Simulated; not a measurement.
# Substitutions in K

Method: DFT PBE+D3(BJ), scalar-relativistic, plane waves, PAW. Run with 420 eV cutoff, 12×12×4 k-mesh, Gaussian smearing of 0.10 eV, no spin polarisation.

The relaxed crystal:

```cif
data_structure
_symmetry_space_group_name_H-M 'P 1'
_symmetry_Int_Tables_number 1
_cell_length_a 4.6146
_cell_length_b 4.6146
_cell_length_c 15.0122
_cell_angle_alpha 90.000
_cell_angle_beta 90.000
_cell_angle_gamma 120.000
_cell_volume 276.85
loop_
_atom_site_label
_atom_site_type_symbol
_atom_site_fract_x
_atom_site_fract_y
_atom_site_fract_z
_atom_site_occupancy
K1 K 0.00000 0.00000 0.00000 1
K2 K 0.33333 0.66667 0.75000 1
K3 K 0.00000 0.00000 0.50000 1
K4 K 0.66667 0.33333 0.25000 1
```

Each substitution replaces an element on all its sites; cell and atoms are then relaxed within the symmetry of the start. The crystals needn't be the stable forms of their compositions. Lengths are those of the primitive cell. Mesh and smearing follow each crystal's size and gap, and all runs are without spin polarisation.

Spin-orbit coupling is left out, which matters for the bands and energies of heavy elements.

(1) Give the relaxed structure after K→Li.

(2) Give the relaxed structure after K→Ca.

Results:

(1)
```cif
data_structure
_symmetry_space_group_name_H-M 'P 1'
_symmetry_Int_Tables_number 1
_cell_length_a 2.9514
_cell_length_b 2.9514
_cell_length_c 9.6826
_cell_angle_alpha 90.000
_cell_angle_beta 90.000
_cell_angle_gamma 120.000
_cell_volume 73.04
loop_
_atom_site_label
_atom_site_type_symbol
_atom_site_fract_x
_atom_site_fract_y
_atom_site_fract_z
_atom_site_occupancy
Li1 Li 0.00000 0.00000 0.00000 1
Li2 Li 0.33333 0.66667 0.75000 1
Li3 Li 0.00000 0.00000 0.50000 1
Li4 Li 0.66667 0.33333 0.25000 1
```
Symmetry: P6_3/mmc, No. 194, hexagonal system. The conventional cell has a = 2.951 Å, b = 2.951 Å, c = 9.683 Å, α = 90.00°, β = 90.00°, γ = 120.00°. Li (site symmetry -3m) is surrounded by 12 Li at 2.95 to 2.96 Å. Around Li (site symmetry -6m2) lie 12 Li at 2.95 to 2.96 Å.

(2)
```cif
data_structure
_symmetry_space_group_name_H-M 'P 1'
_symmetry_Int_Tables_number 1
_cell_length_a 3.8379
_cell_length_b 3.8379
_cell_length_c 12.6200
_cell_angle_alpha 90.000
_cell_angle_beta 90.000
_cell_angle_gamma 120.000
_cell_volume 160.98
loop_
_atom_site_label
_atom_site_type_symbol
_atom_site_fract_x
_atom_site_fract_y
_atom_site_fract_z
_atom_site_occupancy
Ca1 Ca 0.00000 0.00000 0.00000 1
Ca2 Ca 0.33333 0.66667 0.75000 1
Ca3 Ca 0.00000 0.00000 0.50000 1
Ca4 Ca 0.66667 0.33333 0.25000 1
```
The structure is hexagonal, space group P6_3/mmc (No. 194). The conventional cell has a = 3.838 Å, b = 3.838 Å, c = 12.620 Å, α = 90.00°, β = 90.00°, γ = 120.00°. Ca (site symmetry -3m) has 12 Ca at 3.84 to 3.86 Å as nearest neighbours. Ca (site symmetry -6m2) is surrounded by 12 Ca at 3.84 to 3.86 Å.

Timing: 5 of the runs behind this (PBE+D3(BJ) cell relaxation; inputs of 4 atoms) took 20 to 99 s of wall time each (median 24 s), on one thread of Arm Neoverse V1 or Arm Neoverse V2. Launch command: `dft run input.yaml --threads 1 --pin off --max-ram 2560MiB --backend cpu --events-out ev --progress --plain --runs-dir out`. The hosts were shared, so the times are rough. The program was a development build.
